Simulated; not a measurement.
MgPd:

```
CELL_PARAMETERS angstrom
3.16000 0.00000 0.00000
0.00000 3.16000 0.00000
0.00000 0.00000 3.16000
ATOMIC_POSITIONS crystal
Pd 0.50000 0.50000 0.50000
Mg 0.00000 0.00000 0.00000
```

```yaml
Program: an electronic-structure code
Task: single point
Functional: PBE
Potentials_or_basis: all-electron LAPW, scalar-relativistic
Cutoff: 218 eV (chosen from the basis error)
Basis_error_allowed: 0.001 eV/atom
k_mesh: 8 × 8 × 8
Occupations: fermi-dirac, width 0.05 eV
Spin: no spin polarisation
```

On this cell: pressure 2.7 GPa; largest force zero by symmetry; band gap on the k mesh none (metal or under the smearing width).

The same run follows on a disturbed copy (atoms moved at random, drawn with an rms of 0.05 Å):

```
Pd Mg
1.0
     3.16000    0.00000    0.00000
     0.00000    3.16000    0.00000
     0.00000    0.00000    3.16000
Pd Mg
1 1
Cartesian
  1.5690 1.6009 1.5772
  -0.0409 0.0112 0.0049
```

Q: What changes?

A: The energy (extrapolated to zero smearing) moves by +1.1 meV/atom; pressure 2.7 GPa; largest force 0.141 eV/Å; band gap on the k mesh none (metal or under the smearing width).

Forces in eV/Å, atoms in the order of the input:
```
Pd  -0.130 -0.042  0.034
Mg   0.130  0.042 -0.034
```

Cost: of two timed runs behind this (PBE single point; inputs of 2 atoms), the shorter took 6.4 s of wall time and the longer 62 s, on one thread of Arm Neoverse V1. Launch command: `dft run input.yaml --threads 1 --pin off --max-ram 3072MiB --backend cpu --events-out ev --progress --plain --runs-dir out`. The hosts were shared, and the program was a development build.
